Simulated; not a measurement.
## Quadrupolar parameters in TaF5

The cell is a Materials Project structure (computed, not necessarily an observed phase).

```cif
data_TaF5
_symmetry_space_group_name_H-M 'C2/m'
_symmetry_Int_Tables_number 12
_cell_length_a 9.4681
_cell_length_b 14.3020
_cell_length_c 4.9258
_cell_angle_alpha 90.000
_cell_angle_beta 98.529
_cell_angle_gamma 90.000
loop_
_atom_site_label
_atom_site_type_symbol
_atom_site_symmetry_multiplicity
_atom_site_Wyckoff_symbol
_atom_site_fract_x
_atom_site_fract_y
_atom_site_fract_z
Ta1 Ta 4 h 0.5000 0.7043 0.5000
Ta2 Ta 4 i 0.2610 0.0000 0.2431
F5 F 8 j 0.6294 0.0972 0.8546
F6 F 4 i 0.6533 0.0000 0.3868
F8 F 8 j 0.8775 0.0959 0.6200
F11 F 4 i 0.1276 0.0000 0.9224
F13 F 8 j 0.6212 0.2103 0.3745
F14 F 8 j 0.3873 0.6867 0.1575
```

One atom of each set is listed; the run and its k-mesh use a cell of 24 atoms with edges of 8.58, 8.58, 4.93 Å.

All values are calculated (DFT, r2SCAN, plane waves and PAW, scalar-relativistic, 500 eV cutoff, Γ-centred 3×3×5 k-points, Fermi–Dirac smearing 0.02 eV), not measured.

C_Q = eQV_zz/h, which is 24.18 MHz for Q = 1 b and V_zz = 10²¹ V/m²; η = (V_xx − V_yy)/V_zz.

Ta-181: I = 7/2, Q = 3170 mb. Q values from Pyykkö, Mol. Phys. 116, 1328 (2018).

Question: Give the quadrupolar parameters of the distinct sites.

Answer: 

| site | atoms | first shell | V_zz (10²¹ V/m²) | η | C_Q (MHz) |
| --- | --- | --- | --- | --- | --- |
| Ta1 | 2 | 6 F at 1.84–2.07 Å | -33.8 | 0.20 | -2593 |
| Ta2 | 2 | 6 F at 1.84–2.08 Å | -32.2 | 0.29 | -2466 |
| F5 | 4 | 1 Ta at 1.84 Å | 4.33 | 0.38 | – |
| F6 | 2 | 1 Ta at 1.88 Å | 4.37 | 0.04 | – |
| F8 | 4 | 2 Ta at 2.07–2.08 Å, angle 173° | 11.42 | 0.27 | – |
| F11 | 2 | 1 Ta at 1.87 Å | 4.63 | 0.17 | – |
| F13 | 4 | 1 Ta at 1.84 Å | 4.43 | 0.40 | – |
| F14 | 4 | 1 Ta at 1.87 Å | 4.11 | 0.18 | – |

At F5 and F13 V_zz points along its bond to Ta (within 5°) in each case. At F8 V_zz points along the line of its two bonds (within 1°).

F has no stable isotope with a ground-state quadrupole moment in the table, so no C_Q is given.

The largest force is 0.3 eV/Å, so the atoms aren't at the calculated equilibrium and relaxing them would move these values. Without spin–orbit coupling the gradients at and beside Ta can be off by some per cent, at some sites by more. With these PAW files V_zz is typically within 2 to 3 % of all-electron values, but misses above 10 % occur on Ta.

Hardware: 1 thread of Intel Xeon 6975P-C (Granite Rapids) (x86_64; 16 cores open to the job, memory cap 2.5 GiB, no GPU), a shared host with a load of 0.3 a core. Wall time 59 s, CPU time 58 s, peak memory 1.6 GiB.
